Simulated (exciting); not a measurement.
## SnS: single point with PBE

The system is SnS.

```
Sn S
1.0
     0.00000    2.90000    2.90000
     2.90000    0.00000    2.90000
     2.90000    2.90000    0.00000
Sn S
1 1
Cartesian
  2.9000 2.9000 2.9000
  0.0000 0.0000 0.0000
```

Measurements of this composition are mostly on another form, of space group No. 62.

```yaml
Program: exciting sodium
Task: single point
Functional: PBE
Potentials_or_basis: all-electron LAPW+lo, shipped species files, valence relativity iora*
rgkmax: 7.5
k_mesh: 8 × 8 × 8
Occupations: gaussian, width 0.02 eV
Spin: no spin polarisation
```

```yaml
Band_gap_on_the_k_mesh: 0.63 eV, direct
```

Levels at points of the mesh, in eV from the valence-band top:
| k point | band 10 | band 11 | band 12 | band 13 | band 14 | band 15 | band 16 | band 17 |
| --- | --- | --- | --- | --- | --- | --- | --- | --- |
| (0.00, 0.00, 0.00) | -4.84 | -2.61 | -2.61 | -2.61 | 4.80 | 4.80 | 4.80 | 5.93 |
| (0.50, 0.00, 0.00) | -8.28 | -2.40 | -2.40 | 0.00 | 0.63 | 1.43 | 1.43 | 8.32 |
| (0.50, 0.50, 0.00) | -5.87 | -5.87 | -4.00 | -4.00 | 3.02 | 5.44 | 5.44 | 5.51 |

It took 74 s on 1 thread of Arm Neoverse V2, with other jobs on the host, peak memory 0.14 GiB.

Caveat: spin-orbit coupling is left out, which moves the levels of the heavy elements. A k mesh can miss the band edges.
